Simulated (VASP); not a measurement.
Input of a VASP 6.6.1 run:

File INCAR:

```
SYSTEM = SiRu
  PREC = Accurate
  ENCUT = 520
  EDIFF = 1E-6
  ISMEAR = 0
  SIGMA = 0.02
  LREAL = .False.
  LASPH = .True.
  NELM = 80
  ALGO = Normal
  ISIF = 2
  LWAVE = .False.
  LCHARG = .True.
  GGA = PE
  LELF = .True.
  LVHAR = .True.
  NBANDS = 16
```

KPOINTS

```
Automatic mesh
0
Gamma
  9 9 9
  0 0 0
```

File POSCAR:

```
SiRu
1.0
    2.9161240700      0.0000000000      0.0000000000
    0.0000000000      2.9161240700      0.0000000000
    0.0000000000      0.0000000000      2.9161240700
Ru Si
1 1
Cartesian
    0.0000000000      0.0000000000      0.0000000000
    1.4580620350      1.4580620350      1.4580620350
```

Potentials or basis: VASP PAW PBE potentials, release 64 (Ru_pv, Si).

Launch:

```console
$ cat potpaw_PBE.64/Ru_pv/POTCAR potpaw_PBE.64/Si/POTCAR > POTCAR
$ mpirun -np 1 vasp_std > vasp.out
```

Q: Predict the band gap on the k mesh.

A: None (metal or under the smearing width).

Q: What does it give for the pressure?

A: 5.8 GPa.

Run time: the PBE single point behind this (2 atoms in its input) took 7 s (wall time) on one MPI rank of AMD EPYC 9R45 (Zen 5). The host was shared, so the time is rough.
